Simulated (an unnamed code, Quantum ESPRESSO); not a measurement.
Given: the input of a run of the unnamed code on TiNi. Atoms were shifted at random by some hundredths of an Å from the given cell, which wasn't relaxed again for these runs.

The input input.yaml:

```yaml
crystal:
  lattice:
    - [2.8837, 0.0, 0.0]
    - [0.0, 4.1062, 0.0]
    - [-0.6445746915, 0.0, 4.6226773873]
  atoms:
    - { symbol: Ni, position: [0.060858, 0.760177, 0.173679], spin: 1.0 }
    - { symbol: Ni, position: [0.95831, 0.242889, 0.829928], spin: 1.0 }
    - { symbol: Ti, position: [0.576289, 0.244952, 0.276015], spin: 1.0 }
    - { symbol: Ti, position: [0.403865, 0.744535, 0.709617], spin: 1.0 }
kpoints:
  mp_grid: { grid: [9, 7, 6] }
scf:
  occupations: { method: fermi_dirac, width: 0.05 }
hamiltonian:
  xc: pbesol
  pseudopotentials: { kind: all_electron, lapw: { basis_error: 0.001 } }
magnetization:
  spin_polarized: true
output:
  forces: true
  stress: true
  eigenvalues: true
  populations: true
```

Potentials or basis: all-electron LAPW, scalar-relativistic.

The run is started by

```sh
$ dft run input.yaml --threads 4 --pin off --max-ram 12288MiB --backend cpu --events-out ev --progress --plain --runs-dir out
```

Q: Translate it to Quantum ESPRESSO 7.5. Potentials or basis there: GBRV 1.5 PBEsol, cutoff 612 eV.

A: As run (cutoffs and basis follow the program's own potentials, and thresholds, step limits or extra output files can differ):

The input pw.in:

```
&CONTROL
  calculation = 'scf'
  prefix = 'pwscf'
  outdir = './tmp'
  pseudo_dir = './pseudo'
  tprnfor = .true.
  tstress = .true.
  disk_io = 'nowf'
/
&SYSTEM
  ibrav = 0
  nat = 4
  ntyp = 2
  ecutwfc = 45
  ecutrho = 360
  nbnd = 43
  occupations = 'smearing'
  smearing = 'fd'
  degauss = 0.00367493
  nspin = 2
  starting_magnetization(1) = 0.0556
  starting_magnetization(2) = 0.0833
/
&ELECTRONS
  conv_thr = 8d-10
  electron_maxstep = 120
  mixing_beta = 0.3
/
ATOMIC_SPECIES
Ni    58.6934 ni_pbesol_v1.4.uspp.F.UPF
Ti    47.8670 ti_pbesol_v1.4.uspp.F.UPF
CELL_PARAMETERS angstrom
   2.8837000000    0.0000000000    0.0000000000
   0.0000000000    4.1062000000    0.0000000000
  -0.6445746915    0.0000000000    4.6226773873
ATOMIC_POSITIONS crystal
Ni     0.0608580000    0.7601770000    0.1736790000
Ni     0.9583100000    0.2428890000    0.8299280000
Ti     0.5762890000    0.2449520000    0.2760150000
Ti     0.4038650000    0.7445350000    0.7096170000
K_POINTS automatic
9 7 6 0 0 0
```

Potentials or basis: GBRV 1.5 PBEsol.

Command:

```console
$ OMP_NUM_THREADS=1 mpirun -n 2 pw.x -nk 2 -in pw.in > pw.out
```

Both were run:

|  | unnamed code | Quantum ESPRESSO |
| --- | --- | --- |
| Pressure | -5.4 GPa | -5.5 GPa |
| Largest force | 0.527 eV/Å | 0.527 eV/Å |
| Net moment | 0.00 μB per cell | 0.00 μB per cell |
| Absolute moment | 0.00 μB per cell | 0.00 μB per cell |

Where the unnamed code's input types no cutoff or centring, it takes its own default and a Γ-centred mesh.

The magnetic state is the one that the start led to; the real crystal's order can differ.

Pressure is positive in compression.

Wall times with 4 atoms in the input: PBEsol single point in the unnamed code, 3.5 min on 4 threads, on Arm Neoverse V2. The hosts were shared, so the times are rough. The unnamed code was a development build.
